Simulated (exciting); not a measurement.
# HgS (F-43m) in exciting: further runs, part 2 of 2

exciting sodium.

## 3. Equation of state, PBEsol, 23.54 Å³/atom (volume scaled by 0.94)

input.xml

```xml
<input>
  <title>HgS</title>
  <structure speciespath="./" tshift="false" cartesian="true">
    <crystal scale="1.88972612463">
      <basevect>0.000000000000 2.866122016200 2.866122016200</basevect>
      <basevect>2.866122016200 0.000000000000 2.866122016200</basevect>
      <basevect>2.866122016200 2.866122016200 0.000000000000</basevect>
    </crystal>
    <species speciesfile="Hg.xml" rmt="2.3">
      <atom coord="0.000000000000 0.000000000000 0.000000000000"/>
    </species>
    <species speciesfile="S.xml" rmt="1.9">
      <atom coord="8.124278475567 8.124278475567 8.124278475567"/>
    </species>
  </structure>
  <groundstate do="fromscratch" ngridk="5 5 5" rgkmax="7.5" gmaxvr="14" lmaxapw="10" lmaxmat="10" lmaxvr="8" xctype="GGA_PBE_SOL" stype="Gaussian" swidth="0.00499791" nempty="10" ValenceRelativity="iora*" epsengy="1e-05" epspot="1e-05" maxscl="60" outputlevel="normal"/>
</input>
```

Potentials or basis: all-electron LAPW+lo, shipped species files, valence relativity iora*.

Launch:

```sh
$ OMP_NUM_THREADS=1 exciting_smp
```

Results (log left out):

- Free energy: -545725.2611 eV
- Band gap on the k mesh: none (metal or under the smearing width)
- All electrons inside the program's atomic spheres: Hg 77.66; S 13.54 (radii Hg 2.3, S 1.9 bohr)
- Density of states at the Fermi level: 0.18 states/eV per cell

Caveat: the k mesh is coarse (spacing up to 0.38 Å⁻¹), so the values aren't converged; the log's total energy holds no entropy term; the free energy is that total less TS from the occupations.

## 4. Equation of state, PBEsol, 24.05 Å³/atom (volume scaled by 0.96)

Changes to input.xml since step 3:

```diff
@@ -4,5 +4,5 @@
     <crystal scale="1.88972612463">
-      <basevect>0.000000000000 2.866122016200 2.866122016200</basevect>
-      <basevect>2.866122016200 0.000000000000 2.866122016200</basevect>
-      <basevect>2.866122016200 2.866122016200 0.000000000000</basevect>
+      <basevect>0.000000000000 2.886306639100 2.886306639100</basevect>
+      <basevect>2.886306639100 0.000000000000 2.886306639100</basevect>
+      <basevect>2.886306639100 2.886306639100 0.000000000000</basevect>
     </crystal>
@@ -12,3 +12,3 @@
     <species speciesfile="S.xml" rmt="1.9">
-      <atom coord="8.124278475567 8.124278475567 8.124278475567"/>
+      <atom coord="8.181493589382 8.181493589382 8.181493589382"/>
     </species>
```

Launch:

```sh
$ OMP_NUM_THREADS=1 exciting_smp
```

Results (log left out):

```yaml
Free_energy: -545725.2906 eV
Band_gap_on_the_k_mesh: none (metal or under the smearing width)
All_electrons_inside_the_program's_atomic_spheres: Hg 77.65; S 13.53 (radii Hg 2.3, S 1.9 bohr)
Density_of_states_at_the_Fermi_level: 0.18 states/eV per cell
```

Caveat: the k mesh is coarse (spacing up to 0.38 Å⁻¹), so the values aren't converged; the log's total energy holds no entropy term; the free energy is that total less TS from the occupations.

## 5. Equation of state, PBEsol, 24.55 Å³/atom (volume scaled by 0.98)

Changes to input.xml since step 4:

```diff
@@ -4,5 +4,5 @@
     <crystal scale="1.88972612463">
-      <basevect>0.000000000000 2.886306639100 2.886306639100</basevect>
-      <basevect>2.886306639100 0.000000000000 2.886306639100</basevect>
-      <basevect>2.886306639100 2.886306639100 0.000000000000</basevect>
+      <basevect>0.000000000000 2.906212831100 2.906212831100</basevect>
+      <basevect>2.906212831100 0.000000000000 2.906212831100</basevect>
+      <basevect>2.906212831100 2.906212831100 0.000000000000</basevect>
     </crystal>
@@ -12,3 +12,3 @@
     <species speciesfile="S.xml" rmt="1.9">
-      <atom coord="8.181493589382 8.181493589382 8.181493589382"/>
+      <atom coord="8.237919465978 8.237919465978 8.237919465978"/>
     </species>
```

Launch:

```sh
$ OMP_NUM_THREADS=1 exciting_smp
```

The run converged. Its results:

- Free energy: -545725.3105 eV
- Band gap on the k mesh: none (metal or under the smearing width)
- All electrons inside the program's atomic spheres: Hg 77.64; S 13.52 (radii Hg 2.3, S 1.9 bohr)
- Density of states at the Fermi level: 0.18 states/eV per cell

Caveat: the k mesh is coarse (spacing up to 0.37 Å⁻¹), so the values aren't converged; the log's total energy holds no entropy term; the free energy is that total less TS from the occupations.

## 6. Equation of state, PBEsol, 25.05 Å³/atom

Changes to input.xml since step 5:

```diff
@@ -4,5 +4,5 @@
     <crystal scale="1.88972612463">
-      <basevect>0.000000000000 2.906212831100 2.906212831100</basevect>
-      <basevect>2.906212831100 0.000000000000 2.906212831100</basevect>
-      <basevect>2.906212831100 2.906212831100 0.000000000000</basevect>
+      <basevect>0.000000000000 2.925850000000 2.925850000000</basevect>
+      <basevect>2.925850000000 0.000000000000 2.925850000000</basevect>
+      <basevect>2.925850000000 2.925850000000 0.000000000000</basevect>
     </crystal>
@@ -12,3 +12,3 @@
     <species speciesfile="S.xml" rmt="1.9">
-      <atom coord="8.237919465978 8.237919465978 8.237919465978"/>
+      <atom coord="8.293582772604 8.293582772604 8.293582772604"/>
     </species>
```

Potentials or basis: all-electron LAPW+lo, shipped species files, valence relativity iora*.

Launch:

```sh
$ OMP_NUM_THREADS=1 exciting_smp
```

It converged, with:

* Free energy: -545725.3203 eV
* Band gap on the k mesh: none (metal or under the smearing width)
* All electrons inside the program's atomic spheres: Hg 77.63; S 13.51 (radii Hg 2.3, S 1.9 bohr)
* Density of states at the Fermi level: 0.18 states/eV per cell

Caveat: the k mesh is coarse (spacing up to 0.37 Å⁻¹), so the values aren't converged; the log's total energy holds no entropy term; the free energy is that total less TS from the occupations.

## 7. Equation of state, PBEsol, 25.55 Å³/atom (volume scaled by 1.02)

Changes to input.xml since step 6:

```diff
@@ -4,5 +4,5 @@
     <crystal scale="1.88972612463">
-      <basevect>0.000000000000 2.925850000000 2.925850000000</basevect>
-      <basevect>2.925850000000 0.000000000000 2.925850000000</basevect>
-      <basevect>2.925850000000 2.925850000000 0.000000000000</basevect>
+      <basevect>0.000000000000 2.945227054800 2.945227054800</basevect>
+      <basevect>2.945227054800 0.000000000000 2.945227054800</basevect>
+      <basevect>2.945227054800 2.945227054800 0.000000000000</basevect>
     </crystal>
@@ -12,3 +12,3 @@
     <species speciesfile="S.xml" rmt="1.9">
-      <atom coord="8.293582772604 8.293582772604 8.293582772604"/>
+      <atom coord="8.348508762615 8.348508762615 8.348508762615"/>
     </species>
```

Launch:

```sh
$ OMP_NUM_THREADS=1 exciting_smp
```

The run converged. Its results:

| Item | Value |
| --- | --- |
| Free energy | -545725.3217 eV |
| Band gap on the k mesh | none (metal or under the smearing width) |
| All electrons inside the program's atomic spheres | Hg 77.62; S 13.50 (radii Hg 2.3, S 1.9 bohr) |
| Density of states at the Fermi level | 0.18 states/eV per cell |

Caveat: the k mesh is coarse (spacing up to 0.37 Å⁻¹), so the values aren't converged; the log's total energy holds no entropy term; the free energy is that total less TS from the occupations.

## 8. Equation of state, PBEsol, 26.05 Å³/atom (volume scaled by 1.04)

Changes to input.xml since step 7:

```diff
@@ -4,5 +4,5 @@
     <crystal scale="1.88972612463">
-      <basevect>0.000000000000 2.945227054800 2.945227054800</basevect>
-      <basevect>2.945227054800 0.000000000000 2.945227054800</basevect>
-      <basevect>2.945227054800 2.945227054800 0.000000000000</basevect>
+      <basevect>0.000000000000 2.964352441700 2.964352441700</basevect>
+      <basevect>2.964352441700 0.000000000000 2.964352441700</basevect>
+      <basevect>2.964352441700 2.964352441700 0.000000000000</basevect>
     </crystal>
@@ -12,3 +12,3 @@
     <species speciesfile="S.xml" rmt="1.9">
-      <atom coord="8.348508762615 8.348508762615 8.348508762615"/>
+      <atom coord="8.402721377518 8.402721377518 8.402721377518"/>
     </species>
```

Launch:

```sh
$ OMP_NUM_THREADS=1 exciting_smp
```

It converged, with:

```yaml
Free_energy: -545725.3173 eV
Band_gap_on_the_k_mesh: none (metal or under the smearing width)
All_electrons_inside_the_program's_atomic_spheres: Hg 77.61; S 13.49 (radii Hg 2.3, S 1.9 bohr)
Density_of_states_at_the_Fermi_level: 0.18 states/eV per cell
```

Caveat: the k mesh is coarse (spacing up to 0.37 Å⁻¹), so the values aren't converged; the log's total energy holds no entropy term; the free energy is that total less TS from the occupations.

## 9. Equation of state, PBEsol, 26.55 Å³/atom (volume scaled by 1.06)

Changes to input.xml since step 8:

```diff
@@ -4,5 +4,5 @@
     <crystal scale="1.88972612463">
-      <basevect>0.000000000000 2.964352441700 2.964352441700</basevect>
-      <basevect>2.964352441700 0.000000000000 2.964352441700</basevect>
-      <basevect>2.964352441700 2.964352441700 0.000000000000</basevect>
+      <basevect>0.000000000000 2.983234176500 2.983234176500</basevect>
+      <basevect>2.983234176500 0.000000000000 2.983234176500</basevect>
+      <basevect>2.983234176500 2.983234176500 0.000000000000</basevect>
     </crystal>
@@ -12,3 +12,3 @@
     <species speciesfile="S.xml" rmt="1.9">
-      <atom coord="8.402721377518 8.402721377518 8.402721377518"/>
+      <atom coord="8.456243338813 8.456243338813 8.456243338813"/>
     </species>
```

Potentials or basis: all-electron LAPW+lo, shipped species files, valence relativity iora*.

Launch:

```sh
$ OMP_NUM_THREADS=1 exciting_smp
```

The run converged. Its results:

```yaml
Free_energy: -545725.3050 eV
Band_gap_on_the_k_mesh: none (metal or under the smearing width)
All_electrons_inside_the_program's_atomic_spheres: Hg 77.60; S 13.48 (radii Hg 2.3, S 1.9 bohr)
Density_of_states_at_the_Fermi_level: 0.18 states/eV per cell
```

Caveat: the k mesh is coarse (spacing up to 0.36 Å⁻¹), so the values aren't converged; the log's total energy holds no entropy term; the free energy is that total less TS from the occupations.

## 10. Equation of state, PBEsol

This step only gathers the single runs of the series.

What came out:

```yaml
Equilibrium_volume: 25.42 Å³/atom
Bulk_modulus: 60 GPa
Pressure_derivative_of_the_bulk_modulus: "5.3 (rough: it moves with the points fitted)"
```

Energy against volume, from the lowest point:
```csv
volume (Å³/atom),energy (meV/atom)
23.544,30.31
24.045,15.54
24.546,5.60
25.047,0.70
25.548,0.00
26.049,2.21
26.550,8.32
```

Caveat: the k mesh is coarse (spacing up to 0.37 Å⁻¹), so the values aren't converged. Zero-point motion and thermal expansion aren't in these numbers.

## 11. For comparison

An earlier run on the cell as given: functional PBE; potentials or basis all-electron LAPW+lo, shipped species files, valence relativity iora*; rgkmax 7.5; k mesh 8 × 8 × 8; occupations fermi-dirac, width 0.05 eV; no spin polarisation.

- Band gap on the k mesh: none (metal or under the smearing width)
- All electrons inside the program's atomic spheres: Hg 77.63; S 13.53 (radii Hg 2.3, S 1.9 bohr)

## 12. The runs side by side

```tsv
task	level	spin	k mesh	smearing	outputlevel	reducebf	nempty	epsengy	epspot	rgkmax	mesh quality	gap on the mesh (eV)
real-space fields	AM05	collinear, ferromagnetic start	6 × 6 × 6	gaussian 0.05 eV	normal	0.5	20	1e-05 Ha	1e-05 Ha	6.5	not flagged	none
equation of state	PBEsol	off	5 × 5 × 5	gaussian 0.136 eV	normal	-	10	-	-	7.5	coarse	-
single point	PBE	off	8 × 8 × 8	fermi-dirac 0.05 eV	-	-	10	1e-05 Ha	1e-05 Ha	7.5	not flagged	none
```

Alike in all rows: potentials or basis all-electron LAPW+lo, shipped species files, valence relativity iora*; cell as given.

Caveats: some runs use coarse meshes.

Compare energies only between runs with the same functional and basis.
